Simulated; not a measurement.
# SnO2: a single-point run

Aim: the field gradients at the nuclei of SnO2, from a sound single-point run.

Computed with an electronic-structure code (DFT, PBE, plane-wave PAW, default files, scalar-relativistic, frozen cores, unless a step's input says otherwise).

## (1) Starting point

The structure is orthorhombic, space group Pnma (No. 62). The conventional cell has a = 7.468 Å, b = 2.580 Å, c = 9.083 Å, α = 90.00°, β = 90.00°, γ = 90.00°. Sn (site symmetry m) is surrounded by 6 O at 1.67 to 1.72 Å. Around Sn (site symmetry m) lie 6 O at 1.66 to 1.72 Å. O (site symmetry m) is surrounded by 3 Sn at 1.67 to 1.72 Å. O (site symmetry m) is surrounded by 3 Sn at 1.66 to 1.69 Å. O (site symmetry m) has 3 Sn at 1.68 to 1.72 Å as nearest neighbours. Around O (site symmetry m) lie 3 Sn at 1.67 to 1.70 Å.

Structure file:

```
Sn O
1.0
     7.46774    0.00000    0.00000
     0.00000    2.57965    0.00000
     0.00000    0.00000    9.08284
Sn O
8 16
Direct
  0.41264 0.75000 0.60270
  0.08736 0.25000 0.10270
  0.91264 0.75000 0.89730
  0.58736 0.25000 0.39730
  0.55243 0.25000 0.88302
  0.44757 0.75000 0.11698
  0.05243 0.25000 0.61698
  0.94757 0.75000 0.38302
  0.92099 0.75000 0.57125
  0.07901 0.25000 0.42875
  0.42099 0.75000 0.92875
  0.57901 0.25000 0.07125
  0.03356 0.75000 0.21389
  0.96644 0.25000 0.78611
  0.53356 0.75000 0.28611
  0.46644 0.25000 0.71389
  0.61569 0.75000 0.51306
  0.38431 0.25000 0.48694
  0.11569 0.75000 0.98694
  0.88431 0.25000 0.01306
  0.80455 0.25000 0.35219
  0.19545 0.75000 0.64780
  0.69545 0.75000 0.85220
  0.30455 0.25000 0.14780
```

## (2) The calculation

Contents of input.yaml:

```yaml
crystal:
  lattice:
    - [7.4677408, 0.0, 0.0]
    - [0.0, 2.579652, 0.0]
    - [0.0, 0.0, 9.08284]
  atoms:
    - { symbol: Sn, position: [0.412637, 0.75, 0.602699] }
    - { symbol: Sn, position: [0.087363, 0.25, 0.102699] }
    - { symbol: Sn, position: [0.912637, 0.75, 0.897301] }
    - { symbol: Sn, position: [0.587363, 0.25, 0.397301] }
    - { symbol: Sn, position: [0.552428, 0.25, 0.88302] }
    - { symbol: Sn, position: [0.447572, 0.75, 0.11698] }
    - { symbol: Sn, position: [0.052428, 0.25, 0.61698] }
    - { symbol: Sn, position: [0.947572, 0.75, 0.38302] }
    - { symbol: O, position: [0.92099, 0.75, 0.571247] }
    - { symbol: O, position: [0.07901, 0.25, 0.428753] }
    - { symbol: O, position: [0.42099, 0.75, 0.928753] }
    - { symbol: O, position: [0.57901, 0.25, 0.071247] }
    - { symbol: O, position: [0.033557, 0.75, 0.213889] }
    - { symbol: O, position: [0.966443, 0.25, 0.786111] }
    - { symbol: O, position: [0.533557, 0.75, 0.286111] }
    - { symbol: O, position: [0.466443, 0.25, 0.713889] }
    - { symbol: O, position: [0.615689, 0.75, 0.513064] }
    - { symbol: O, position: [0.384311, 0.25, 0.486936] }
    - { symbol: O, position: [0.115689, 0.75, 0.986936] }
    - { symbol: O, position: [0.884311, 0.25, 0.013064] }
    - { symbol: O, position: [0.804554, 0.25, 0.352195] }
    - { symbol: O, position: [0.195446, 0.75, 0.647805] }
    - { symbol: O, position: [0.695446, 0.75, 0.852195] }
    - { symbol: O, position: [0.304554, 0.25, 0.147805] }
kpoints:
  mp_grid: { grid: [3, 6, 2] }
scf:
  occupations: { method: fermi_dirac, width: 0.02 }
  max_iter: 80
hamiltonian:
  xc: pbe
  pseudopotentials: { kind: paw, frozen_core: stored }
output:
  forces: true
  stress: true
  populations: true
  efg: { quadrupole_moments_barn: { Sn: -0.132, O: -0.02558 } }
```

Command:

```bash
> dft run input.yaml --threads 1 --pin off --max-ram 3072MiB --backend cpu --events-out ev --progress --plain --runs-dir out
```

Output (excerpt; [...] marks lines left out):

```text
Warning: RAYON_NUM_THREADS=1 ignored (pool sized by the plan → 1); use --threads N
Sn: output.efg is read without spin–orbit coupling, which moves field gradients at and beside such atoms by some per cent and up to a factor of two; PAW files take it under magnetization.noncollinear and magnetization.spin_orbit
[...]
Pseudopotentials: kind: paw
Pseudopotential: Sn, paw, valence charge 14, recommended cutoff 420 eV (normal), Sn.paw
Pseudopotential: O, paw, valence charge 6, recommended cutoff 420 eV (normal), O.paw
Functional definition: PBE
[...]
Crystal: 24 atoms, lattice volume = 174.973 Å³
Basis set: ecut = 420 eV, 3427 PW (Γ), exchange–correlation on 100×36×128 points (8 copies of the dense FFT grid, shifted against one another)
Bands: 128, of which v1, the nominal top of the filled ones, is band 104 counted from 1 (103 counted from 0)
Symmetry: 8 space group operations
Space group: Pnma (ITA 62), of the structure as read, at distance tolerance 5.6e-5 Å
k-points: 16 of 36
[...]
SCF iter   1: F=—  HF=-57139.610612 eV  |F-HF|=—  |Δ(HF+E_count)|=         —  Δρ=2.72e-2  dr2=1.34e0  ethr=1.77e-3  ⟨swp⟩=9.6  Hψ=12741  notcnv=0  defer=95
[...]
SCF iter   8: F=-57139.159675 eV  HF=-57139.159675 eV  |F-HF|=4.25e-8  |Δ(HF+E_count)|=   3.66e-7  Δρ=4.91e-6  dr2=3.41e-8  ethr=4.81e-11  ⟨swp⟩=19.2  Hψ=16630  notcnv=0
[...]
SCF converged after 8 iterations
Free energy (F): -57139.159675 eV
[...]
E sigma→0 (E₀):  -57139.159675 eV
[...]
            electrostatic potential = -640.424495 V   contact ρ = none
[...]
            electrostatic potential = -639.483809 V   contact ρ = none
[...]
            electrostatic potential = -639.483809 V   contact ρ = none
[...]
            electrostatic potential = -639.483809 V   contact ρ = none
[...]
            electrostatic potential = -639.483809 V   contact ρ = none
[...]
            electrostatic potential = -640.380520 V   contact ρ = none
[...]
            electrostatic potential = -640.380520 V   contact ρ = none
[...]
            electrostatic potential = -640.380520 V   contact ρ = none
[...]
            electrostatic potential = -640.380520 V   contact ρ = none
[...]
            electrostatic potential = -639.300296 V   contact ρ = none
[...]
            electrostatic potential = -639.300296 V   contact ρ = none
[...]
            electrostatic potential = -639.300296 V   contact ρ = none
[...]
            electrostatic potential = -639.300296 V   contact ρ = none
--- Band table (eV; the first three rows and the last of 16) ---
[...]
--- Löwdin populations: 24 sites ---
  site symbol       q [e]
     0     Sn     11.9031
     1     Sn     11.9031
     2     Sn     11.9031
     3     Sn     11.9031
     4     Sn     11.9070
     5     Sn     11.9070
     6     Sn     11.9070
     7     Sn     11.9070
     8      O      6.9337
     9      O      6.9337
    10      O      6.9337
    11      O      6.9337
    12      O      6.9017
    13      O      6.9017
    14      O      6.9017
    15      O      6.9017
    16      O      6.9358
    17      O      6.9358
    18      O      6.9358
    19      O      6.9358
    20      O      6.9001
    21      O      6.9001
    22      O      6.9001
    23      O      6.9001
  spilling = 0.009973 (of n_electrons = 208.000000)
```

Run time: 29 s. Hardware: 1 thread of Intel Xeon Platinum 8488C (Sapphire Rapids), shared host; peak memory 0.66 GiB.

## (3) Checking the result

This run ends as converged, with warnings (gradients without spin orbit). It gives a pressure of 461 GPa and a largest force of 21.1 eV/Å, which is large; a structure far from rest gives such values too, whatever the setting.

All distances are much too short, so cores begin to overlap. The shortest distance in the input is 1.66 Å, between atoms 6 (Sn) and 15 (O).

What to do: use the intended lattice or bond lengths.

## (4) A check with that setting changed

Besides the cure, the input differs in scf.max_iter.

input.yaml, as its differences from that of step 2:

```diff
@@ -2,5 +2,5 @@
   lattice:
-    - [7.4677408, 0.0, 0.0]
-    - [0.0, 2.579652, 0.0]
-    - [0.0, 0.0, 9.08284]
+    - [9.334676, 0.0, 0.0]
+    - [0.0, 3.224565, 0.0]
+    - [0.0, 0.0, 11.35355]
   atoms:
@@ -34,3 +34,2 @@
   occupations: { method: fermi_dirac, width: 0.02 }
-  max_iter: 80
 hamiltonian:
```

Command:

```bash
> dft run input.yaml --threads 1 --pin off --max-ram 3072MiB --backend cpu --events-out ev --progress --plain --runs-dir out
```

Excerpt of the output:

```text
[...]
Basis set: ecut = 420 eV, 6685 PW (Γ), exchange–correlation on 128×48×160 points (8 copies of the dense FFT grid, shifted against one another)
[...]
k-points: 16 of 36
[...]
SCF iter   1: F=—  HF=-57269.877956 eV  |F-HF|=—  |Δ(HF+E_count)|=         —  Δρ=2.69e-3  dr2=2.45e-2  ethr=1.77e-3  ⟨swp⟩=5.6  Hψ=7894  notcnv=0  defer=79
preconditioner: auto → Resta (q_TF=auto, 2.512 Å⁻¹)  ε∞=3.4  [insulator: Δε(μ)=1.270 eV  Ē_g=18.892 eV  σ=0.020 eV  W_gap=1.00  n_scr=92 (ndim 8)  ℏωp=29.0 eV  f_vac=0.151  D(μ)=0.00/eV (n_scr^D=0)  ε∞_Penn≈3.4]
SCF iter   2: F=—  HF=-57269.881686 eV  |F-HF|=—  |Δ(HF+E_count)|=   3.73e-3  Δρ=1.55e-3  dr2=4.36e-3  ethr=1.18e-5  ⟨swp⟩=2.2  Hψ=4148  notcnv=0  defer=256
[...]
SCF iter   7: F=—  HF=-57269.881923 eV  |F-HF|=—  |Δ(HF+E_count)|=   1.34e-6  Δρ=2.08e-5  dr2=1.31e-6  ethr=1.10e-9  ⟨swp⟩=2.0  Hψ=2816  notcnv=0  defer=256
SCF iter   8: F=-57269.881923 eV  HF=-57269.881923 eV  |F-HF|=3.87e-8  |Δ(HF+E_count)|=   1.14e-7  Δρ=4.66e-6  dr2=7.76e-8  ethr=4.81e-11  ⟨swp⟩=12.4  Hψ=11993  notcnv=0
[...]
SCF converged after 8 iterations
Free energy (F): -57269.881923 eV
[...]
E sigma→0 (E₀):  -57269.881923 eV
Fermi energy:    7.280208 eV
[...]
  P = ⅓ Tr σ = -0.3638 GPa (-3.638 kbar)
[...]
```

Wall time 41 s (1 thread of Intel Xeon Platinum 8488C (Sapphire Rapids), shared host); peak memory 0.89 GiB.

The printed gradients, by site:

| site | atoms | first shell | V_zz (10²¹ V/m²) | η | C_Q (MHz) |
| --- | --- | --- | --- | --- | --- |
| Sn1 | 1, 2, 3, 4 | 6 O at 2.09–2.15 Å | -6.00 | 0.87 | – |
| Sn5 | 5, 6, 7, 8 | 6 O at 2.08–2.15 Å | -6.19 | 0.80 | – |
| O9 | 9, 10, 11, 12 | 3 Sn at 2.09–2.15 Å | -6.93 | 0.03 | 4.29 (¹⁷O) |
| O13 | 13, 14, 15, 16 | 3 Sn at 2.08–2.11 Å | -11.86 | 0.09 | 7.34 (¹⁷O) |
| O17 | 17, 18, 19, 20 | 3 Sn at 2.10–2.15 Å | -7.09 | 0.06 | 4.38 (¹⁷O) |
| O21 | 21, 22, 23, 24 | 3 Sn at 2.09–2.12 Å | -11.08 | 0.08 | 6.85 (¹⁷O) |

C_Q = eQV_zz/h, which is 24.18 MHz for Q = 1 b and V_zz = 10²¹ V/m²; η = (V_xx − V_yy)/V_zz. Nuclear quadrupole moments: year-2017 set (Pyykkö). A dash under C_Q marks elements without a common quadrupolar isotope.

| run | ending | energy change | pressure (GPa) | gap (eV) | force (eV/Å) | cycles | time |
| --- | --- | --- | --- | --- | --- | --- | --- |
| first try | converged | +5.45 eV/atom | 461.1 | 7.38 | 21.07 | 8 | 29 s |
| second try | converged | 0 | -0.4 | 1.24 | 0.14 | 8 | 41 s |

## (5) Outcome

| quantity | value |
| --- | --- |
| first try | converged, 8 SCF cycles |
| fault in the input | structure squeezed |
| second try | converged, 8 SCF cycles |
| energy (zero set by the potentials) | -57269.8819 eV |
| pressure | -0.36 GPa |
| gap on the mesh | 1.24 eV |
| largest force | 0.144 eV/Å |
| largest V_zz in size | 11.86 × 10²¹ V/m² at O13 |

What this shows: Both runs converge, but the first lies +5.45 eV/atom from the second; on mending, the pressure goes from 461.1 to -0.4 GPa, the gap on the mesh goes from 7.38 to 1.24 eV, the largest force goes from 21.07 to 0.14 eV/Å. Only the second answers the question as it was meant. The largest force in the second run is 0.144 eV/Å, so the atoms are not at their relaxed places.

These are semilocal Kohn-Sham gaps, which aren't the measured quantity. Such gaps usually fall short of the measured ones.
